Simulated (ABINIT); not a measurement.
# GaSe (P6_3/mmc) in ABINIT: equation of state

Aim: energy against volume of GaSe in PBE, for its equilibrium volume and stiffness.

Everything below comes from runs of ABINIT 10.8.3 (patched build). Logs are shortened: lines on timing, memory, paths and dates and some standing lists are left out, and cuts for length are marked. The log counts tension as positive stress, the text compression.

### 1 The crystal as given

Symmetry: P6_3/mmc, No. 194, hexagonal system. The conventional cell has a = 3.742 Å, b = 3.742 Å, c = 15.919 Å, α = 90.00°, β = 90.00°, γ = 120.00°. Se (site symmetry 3m) is surrounded by 3 Ga at 2.48 Å. Ga (site symmetry 3m) is surrounded by 1 Ga at 2.32 Å and 3 Se at 2.48 Å.

### 2 Equation of state, PBE

run.abi reads:

```
# Datasets: one volume each
ndtset 7
getwfk -1
scalecart1 3*0.9795861087
scalecart2 3*0.9864848297
scalecart3 3*0.9932883884
scalecart4 3*1.0000000000
scalecart5 3*1.0066227096
scalecart6 3*1.0131594038
scalecart7 3*1.0196128224

# Pseudopotentials
pp_dirpath "./"
pseudos "Se.GGA_PBE-JTH.xml, Ga.GGA_PBE-JTH.xml"

# Structure
acell 3*1.0
rprim
     7.0713551583     0.0000000000     0.0000000000
    -3.5356775792     6.1239732064     0.0000000000
     0.0000000000     0.0000000000    30.0825501779
ntypat 2
znucl 34 31
natom 8
typat 1 1 1 1 2 2 2 2
xred
     0.6666666667     0.3333333333     0.4000000000
     0.3333333333     0.6666666667     0.9000000000
     0.6666666667     0.3333333333     0.1000000000
     0.3333333333     0.6666666667     0.6000000000
     0.6666666667     0.3333333333     0.8230000000
     0.3333333333     0.6666666667     0.3230000000
     0.6666666667     0.3333333333     0.6770000000
     0.3333333333     0.6666666667     0.1770000000

# Plane-wave basis
ecut 17.0
pawecutdg 34.0
pawxcdev 0

# k points
kptopt 1
ngkpt 8 8 2
nshiftk 1
shiftk 0.0 0.0 0.0

# Exchange and correlation
ixc 11

# Bands and occupations
nband 46
occopt 3
tsmear 0.05 eV

# SCF cycle
nstep 100
tolvrs 1.0e-9

# Output
iomode 3
prtwf 1
prtden 0
prteig 0
prtebands 0
enunit 2
```

Potentials or basis: JTH PAW PBE v2.0.

Started as:

```bash
abinit run.abi > log 2>&1
```

run.abo:

```text
.Version 10.8.3 of ABINIT
 DATASET    1 : space group P6_3/m m c (#194); Bravais hP (primitive hexag.)
================================================================================
 Values of the parameters that define the memory need for DATASET  1.
     intxc =       0    ionmov =       0      iscf =      17    lmnmax =      18
     lnmax =       6     mgfft =     120  mpssoang =       3    mqgrid =    7736
     natom =       8  nloc_mem =       2    nspden =       1   nspinor =       1
    nsppol =       1      nsym =      24    n1xccc =       1    ntypat =       2
    occopt =       3   xclevel =       2
       mpw =        4134          nfft =       87480          nkpt =          20
 PAW method is used; the additional fine FFT grid is defined by:
   mgfftf=       160    nfftf =    256000
================================================================================
================================================================================
[... 71 lines left out ...]
 DATASET    7 : space group P6_3/m m c (#194); Bravais hP (primitive hexag.)
================================================================================
 Values of the parameters that define the memory need for DATASET  7.
     intxc =       0    ionmov =       0      iscf =      17    lmnmax =      18
     lnmax =       6     mgfft =     120  mpssoang =       3    mqgrid =    8052
     natom =       8  nloc_mem =       2    nspden =       1   nspinor =       1
    nsppol =       1      nsym =      24    n1xccc =       1    ntypat =       2
    occopt =       3   xclevel =       2
       mpw =        4646          nfft =      108000          nkpt =          20
 PAW method is used; the additional fine FFT grid is defined by:
   mgfftf=       162    nfftf =    259200
================================================================================
================================================================================

--------------------------------------------------------------------------------
------------- Echo of variables that govern the present computation ------------
--------------------------------------------------------------------------------
 -outvars: echo values of preprocessed input variables --------
            acell      1.0000000000E+00  1.0000000000E+00  1.0000000000E+00 Bohr
              amu      7.89600000E+01  6.97230000E+01
             ecut      1.70000000E+01 Hartree
           enunit           2
           getwfk          -1
              ixc          11
           jdtset        1    2    3    4    5    6    7
         kptrlatt        8    0    0      0    8    0      0    0    2
          kptrlen1     5.54160103E+01
          kptrlen2     5.58062767E+01
          kptrlen3     5.61911598E+01
          kptrlen4     5.65708413E+01
[... 176 lines left out ...]
            znucl       34.00000   31.00000

================================================================================

 chkinp: Checking input parameters for consistency, jdtset=   1.

 chkinp: Checking input parameters for consistency, jdtset=   2.
[... 52 lines left out ...]
- pspini: atom type   2  psp file is ./Ga.GGA_PBE-JTH.xml
 Pseudopotential format is: paw10
 basis_size (lnmax)=  6 (lmn_size= 18), orbitals=   0   0   1   1   2   2
 Spheres core radius: rc_sph= 2.10359248
 Shapefunction is BESSEL type: shapef(r,l)=aa(1,l)*jl(q(1,l)*r)+aa(2,l)*jl(q(2,l)*r)
 Radius for shape functions =  1.80829011
 Compensation charge density is not taken into account in XC energy/potential

   1.66630543E+04                                ecore*ucvol(ha*bohr**3)
--------------------------------------------------------------------------------

================================================================================

--- !BeginCycle
iteration_state: {dtset: 1, }
solver: {iscf: 17, nstep: 100, nline: 4, wfoptalg: 10, }
tolerances: {tolvrs: 1.00E-09, }
...
[... 1834 lines left out ...]
-Cartesian components of stress tensor (GPa)         [Pressure= -4.8869E-01 GPa]
- sigma(1 1)=  1.29160542E+00  sigma(3 2)=  0.00000000E+00
- sigma(2 2)=  1.29160541E+00  sigma(3 1)=  0.00000000E+00
- sigma(3 3)= -1.11712992E+00  sigma(2 1)=  2.10971444E-09

== END DATASET(S) ==============================================================
================================================================================

 -outvars: echo values of variables after computation  --------
            acell      1.0000000000E+00  1.0000000000E+00  1.0000000000E+00 Bohr
           etotal1    -3.5477211176E+02
           etotal2    -3.5477817247E+02
           etotal3    -3.5478277531E+02
           etotal4    -3.5478608754E+02
           etotal5    -3.5478817184E+02
           etotal6    -3.5478923717E+02
           etotal7    -3.5478929063E+02
            fcart1     1.1661518946E-28  3.1419645144E-28  4.8799055611E-03
                      -1.9435864909E-29 -7.8549112859E-29  4.8799055611E-03
                       1.9435864909E-29  5.7228639369E-28 -4.8799055611E-03
                       1.1661518946E-28 -5.8350769553E-28 -4.8799055611E-03
                       2.9153797364E-28  1.4587692388E-28  2.4037566610E-02
                      -1.7492278418E-28  5.6106509184E-29  2.4037566610E-02
                      -1.9435864909E-29 -2.1320473490E-28 -2.4037566610E-02
                      -3.3040970346E-28 -2.1320473491E-28 -2.4037566610E-02
            fcart2    -3.8599890647E-29 -1.5599960079E-28  1.3916062316E-03
                       3.8599890647E-29 -2.2285657255E-29  1.3916062316E-03
[... 122 lines left out ...]
                      -1.7871209736E-11  2.1888748701E+00  1.4515636084E+01
                       1.8956212432E+00  1.0944374351E+00  1.6128484538E+00
                      -1.7871209736E-11  2.1888748701E+00  9.6770907229E+00
                       1.8956212432E+00  1.0944374351E+00  1.3273742775E+01
                      -1.7871209736E-11  2.1888748701E+00  5.2095005058E+00
                       1.8956212432E+00  1.0944374351E+00  1.0918984032E+01
                      -1.7871209736E-11  2.1888748701E+00  2.8547417633E+00
           xangst7     1.9076955894E+00  1.1014085621E+00  6.4924866035E+00
                      -1.7985211986E-11  2.2028171242E+00  1.4608094858E+01
                       1.9076955894E+00  1.1014085621E+00  1.6231216509E+00
                      -1.7985211986E-11  2.2028171242E+00  9.7387299053E+00
                       1.9076955894E+00  1.1014085621E+00  1.3358291187E+01
                      -1.7985211986E-11  2.2028171242E+00  5.2426829323E+00
                       1.9076955894E+00  1.1014085621E+00  1.0988533576E+01
                      -1.7985211986E-11  2.2028171242E+00  2.8729253221E+00
             xred      6.6666666667E-01  3.3333333333E-01  4.0000000000E-01
                       3.3333333333E-01  6.6666666667E-01  9.0000000000E-01
                       6.6666666667E-01  3.3333333333E-01  1.0000000000E-01
                       3.3333333333E-01  6.6666666667E-01  6.0000000000E-01
                       6.6666666667E-01  3.3333333333E-01  8.2300000000E-01
                       3.3333333333E-01  6.6666666667E-01  3.2300000000E-01
                       6.6666666667E-01  3.3333333333E-01  6.7700000000E-01
                       3.3333333333E-01  6.6666666667E-01  1.7700000000E-01
 Calculation completed.
```

Run time: 22 min. Hardware: 1 thread of Arm Neoverse V2, shared host; peak memory 0.29 GiB.

Results:

```
Equilibrium volume                        : 25.37 Å³/atom
Bulk modulus at fixed shape and positions : 54 GPa
Pressure derivative of the bulk modulus   : 4.2
```

Energy against volume, from the lowest point:
```tsv
volume (Å³/atom)	energy (meV/atom)
22.683	58.43
23.165	37.82
23.648	22.16
24.130	10.90
24.613	3.81
25.096	0.18
25.578	0.00
```

Caveat: pressures at fixed basis lie under the slope of the energies; the cell was scaled at fixed shape and fractional positions, which overstates the stiffness of a crystal with free parameters, most of all of layers and chains; this functional lacks dispersion, which binds the layers, so the pressure and a relaxed spacing across them are unreliable.
